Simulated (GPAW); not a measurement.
Runs of GPAW 26.7.0 on SnS2 (Berndtite-2T). The structure is trigonal, space group P-3m1 (No. 164). Conventional cell: a = 3.639 Å, b = 3.639 Å, c = 5.868 Å, α = 90.00°, β = 90.00°, γ = 120.00°. Sn (site symmetry -3m) has 6 S at 2.56 Å as nearest neighbours. S (site symmetry 3m) has 3 Sn at 2.56 Å as nearest neighbours. 

```csv
task,level,potentials or basis,spin,cell,k mesh,eigensolver,optimizer,fmax,max steps,convergence,gap on the mesh (eV),pressure (GPa),relaxed volume (Å³/atom),largest force (eV/Å)
relaxation of cell and atoms,BLYP+D4,"PAW data sets generated in the run's folder for this functional, pw",off,relaxed,8 × 8 × 5,davidson,BFGS,0.01 eV/Å,40,density=1e-05 forces=0.0001,1.02,0.0,(a),-
relaxation of cell and atoms,BLYP+D3(BJ),"PAW data sets generated in the run's folder for this functional, pw",off,relaxed,8 × 8 × 5,davidson,BFGS,0.01 eV/Å,60,density=1e-05 forces=0.0001,0.97,0.0,(b),-
band structure,BP86,"PAW data sets generated in the run's folder for this functional, pw","SOC, no magnetisation",as given,6 × 6 × 3,-,-,-,-,-,1.39,4.6,-,0.25
band structure,revPBE,"the program's PAW data sets (release 1.2.1) made for this functional, pw","SOC, no magnetisation",as given,6 × 6 × 3,-,-,-,-,-,1.50,5.5,-,0.23
band structure,LDA,"the program's PAW data sets (release 1.2.1) made for this functional, newer versions, pw",off,as given,6 × 6 × 3,-,-,-,-,-,1.25,-0.9,-,0.06
band structure,LDA,"PAW data sets generated in the run's folder for this functional, pw",off,as given,6 × 6 × 3,-,-,-,-,-,1.25,-1.0,-,0.06
band structure,vdW-DF,"GPAW PAW data sets (gpaw-data 1.2.1), pw","SOC, no magnetisation",as given,6 × 6 × 3,-,-,-,-,-,1.51,-,-,0.60
```

Alike in all rows: cutoff (eV) 600; smearing fermi-dirac 0.05 eV.

**Question.** Fill in the values left out.

**Answer.** (a) 22.36; (b) 22.07.

Caveats: spin-orbit coupling is left out, which moves the levels of the heavy elements (some runs); spin-orbit coupling was added after a scalar SCF, so levels and gaps hold it while energy, forces, pressure and moments don't (some runs); this program's spin-orbit splittings come out too wide for heavy elements (some runs); the real-space grid changes only in steps as the cell moves (some runs); an odd mesh through Γ misses points on the zone boundary, where band edges often lie (some runs); this functional lacks dispersion, which binds the layers, so the pressure and a relaxed spacing across them are unreliable (some runs); the PAW data sets were made with another functional, which shifts forces and pressure a little (some runs).

A k mesh can miss the band edges, and rows without SOC leave out spin-orbit coupling on Sn.

Runs at the PBE level aren't shown here.

Wall times with 3 atoms in the input: revPBE band structure, 91 s; BP86 band structure, 93 s; vdW-DF band structure, 1.7 min; LDA band structure (2 runs), 1.9 min each; BLYP+D3(BJ) cell relaxation, 7.1 min; BLYP+D4 cell relaxation, 15 min. They ran on one thread of Arm Neoverse V1 or Arm Neoverse V2. Each time covers all that its run computed. The hosts were shared with other jobs.
